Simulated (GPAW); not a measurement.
**TiZn3 in GPAW: the effect of Hubbard term**

TiZn3:

```
Zn Ti
1.0
     3.88083    0.00000    0.00000
     0.00000    3.88083    0.00000
     0.00000    0.00000    3.88083
Zn Ti
3 1
Direct
  0.50000 0.00000 0.50000
  0.50000 0.50000 0.00000
  0.00000 0.50000 0.50000
  0.00000 0.00000 0.00000
```

The cell comes from a database or a generator and needn't be the stable form of this composition.

Alike in all runs:

* Program: GPAW 26.7.0
* Task: single point
* Functional: PBE
* Potentials or basis: GPAW PAW data sets (gpaw-data 1.2.1)
* Cutoff: 600 eV
* Basis: pw
* k mesh: 5 × 5 × 5
* Occupations: fermi-dirac, width 0.05 eV
* Spin: no spin polarisation
* Maxiter: 150

| Hubbard term | pressure (GPa) |
| --- | --- |
| none | 3.1 |
| Ti d U = 2 eV | 3.8 |
| Ti d U = 3 eV | 4.1 |
| Ti d U = 4 eV | 4.5 |
| Ti d U = 5 eV | 4.9 |
| Ti d U = 6 eV | 5.3 |
| Ti d U = 8 eV | ? |

Question: What does the run with Hubbard term Ti d U = 8 eV give?

Answer: Pressure 6.2 GPa.

Worked out: A straight line through the other rows of the pressure, of slope 0.366 GPa per eV, extrapolates to 6.0 GPa, against the run's 6.2.

Caveats: U without spin polarisation on a metal has little footing (some runs); the U is typed as a test and isn't derived for this compound (some runs).

Wall-clock times with 4 atoms in the input: PBE single point, 24 s; PBE+U single point (6 runs), 24 to 27 s each. They ran on one thread of Arm Neoverse V1. Each time covers all that its run computed. The hosts were shared with other jobs.
